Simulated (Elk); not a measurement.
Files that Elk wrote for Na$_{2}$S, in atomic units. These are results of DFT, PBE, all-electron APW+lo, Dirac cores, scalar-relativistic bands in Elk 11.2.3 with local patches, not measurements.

```xyz
3
Lattice="0.0000 3.2492 3.2492 3.2492 0.0000 3.2492 3.2492 3.2492 0.0000" Properties=species:S:1:pos:R:3 pbc="T T T"
Na    1.6246    1.6246    1.6246
Na    4.8737    4.8737    4.8737
S     0.0000    0.0000    0.0000
```

Structure from Materials Project entry mp-648 (possibly hypothetical), not relaxed further.

Sampling and basis: a Γ-centred 7×7×7 k mesh, Fermi–Dirac smearing of 0.0136 eV, R·Kmax = 8 on the mean sphere radius, lmax = 10, no spin polarisation; Elk's stock basis has no local orbital for empty d or f shells, so empty levels can lie too high; no run of a second program bears this one out, and levels, gaps and moments can depend on Elk's basis and start.

EVALCORE.OUT

```
Species :    1 (Na), atom :    1
 n =  1, l =  0, k =  1 :   -37.73217590    
Species :    1 (Na), atom :    2
 n =  1, l =  0, k =  1 :   -37.73217590    
Species :    2 (S), atom :    1
 n =  1, l =  0, k =  1 :   -88.06916431    
 n =  2, l =  0, k =  1 :   -7.445206530    
 n =  2, l =  1, k =  1 :   -5.446775777    
 n =  2, l =  1, k =  2 :   -5.400408134
```

LINENGY.OUT

```
Species : 1 (Na), atom : 1
 APW functions :
  l = 0, energy derivative = 0 :   0.1500000000    
  l = 1, energy derivative = 0 :   0.1500000000    
  l = 2, energy derivative = 0 :   0.1500000000    
  l = 3, energy derivative = 0 :   0.1500000000    
  l = 4, energy derivative = 0 :   0.1500000000    
  l = 5, energy derivative = 0 :   0.1500000000    
  l = 6, energy derivative = 0 :   0.1500000000    
  l = 7, energy derivative = 0 :   0.1500000000    
  l = 8, energy derivative = 0 :   0.1500000000    
  l = 9, energy derivative = 0 :   0.1500000000    
  l = 10, energy derivative = 0 :   0.1500000000    
 local-orbital functions :
  l.o. = 1, l = 0, energy derivative = 0 :   0.1500000000    
  l.o. = 1, l = 0, energy derivative = 1 :   0.1500000000    
  l.o. = 2, l = 1, energy derivative = 0 :   0.1500000000    
  l.o. = 2, l = 1, energy derivative = 1 :   0.1500000000    
  l.o. = 3, l = 0, energy derivative = 0 :   0.1500000000    
  l.o. = 3, l = 0, energy derivative = 0 :   -1.834587046    
  l.o. = 4, l = 1, energy derivative = 0 :   0.1500000000    
  l.o. = 4, l = 1, energy derivative = 0 :  -0.8001547007    
  l.o. = 5, l = 1, energy derivative = 0 :   0.1500000000    
  l.o. = 5, l = 1, energy derivative = 1 :   0.1500000000    
  l.o. = 5, l = 1, energy derivative = 2 :   0.1500000000    
Species : 1 (Na), atom : 2
 APW functions :
  l = 0, energy derivative = 0 :   0.1500000000    
  l = 1, energy derivative = 0 :   0.1500000000    
  l = 2, energy derivative = 0 :   0.1500000000    
  l = 3, energy derivative = 0 :   0.1500000000    
  l = 4, energy derivative = 0 :   0.1500000000    
  l = 5, energy derivative = 0 :   0.1500000000    
  l = 6, energy derivative = 0 :   0.1500000000    
  l = 7, energy derivative = 0 :   0.1500000000    
  l = 8, energy derivative = 0 :   0.1500000000    
  l = 9, energy derivative = 0 :   0.1500000000    
  l = 10, energy derivative = 0 :   0.1500000000    
 local-orbital functions :
  l.o. = 1, l = 0, energy derivative = 0 :   0.1500000000    
  l.o. = 1, l = 0, energy derivative = 1 :   0.1500000000    
  l.o. = 2, l = 1, energy derivative = 0 :   0.1500000000    
  l.o. = 2, l = 1, energy derivative = 1 :   0.1500000000    
  l.o. = 3, l = 0, energy derivative = 0 :   0.1500000000    
  l.o. = 3, l = 0, energy derivative = 0 :   -1.834587046    
  l.o. = 4, l = 1, energy derivative = 0 :   0.1500000000    
  l.o. = 4, l = 1, energy derivative = 0 :  -0.8001547007    
  l.o. = 5, l = 1, energy derivative = 0 :   0.1500000000    
  l.o. = 5, l = 1, energy derivative = 1 :   0.1500000000    
  l.o. = 5, l = 1, energy derivative = 2 :   0.1500000000    
Species : 2 (S), atom : 1
 APW functions :
  l = 0, energy derivative = 0 :   0.1500000000    
  l = 1, energy derivative = 0 :   0.1500000000    
  l = 2, energy derivative = 0 :   0.1500000000    
  l = 3, energy derivative = 0 :   0.1500000000    
  l = 4, energy derivative = 0 :   0.1500000000    
  l = 5, energy derivative = 0 :   0.1500000000    
  l = 6, energy derivative = 0 :   0.1500000000    
  l = 7, energy derivative = 0 :   0.1500000000    
  l = 8, energy derivative = 0 :   0.1500000000    
  l = 9, energy derivative = 0 :   0.1500000000    
  l = 10, energy derivative = 0 :   0.1500000000    
 local-orbital functions :
  l.o. = 1, l = 0, energy derivative = 0 :   0.1500000000    
  l.o. = 1, l = 0, energy derivative = 1 :   0.1500000000    
  l.o. = 2, l = 1, energy derivative = 0 :   0.1500000000    
  l.o. = 2, l = 1, energy derivative = 1 :   0.1500000000    
  l.o. = 3, l = 0, energy derivative = 0 :   0.1500000000    
  l.o. = 3, l = 0, energy derivative = 0 :  -0.1595750354
```

Problem. The reference level, the valence-band top, lies at 0.01146 Ha. How far below it, in eV, is the 1s level of the first atom?

Solution. 1027.1 eV.

Cost: the Elk run behind this (3 atoms in its input) took 43 s on one thread (processor not recorded).
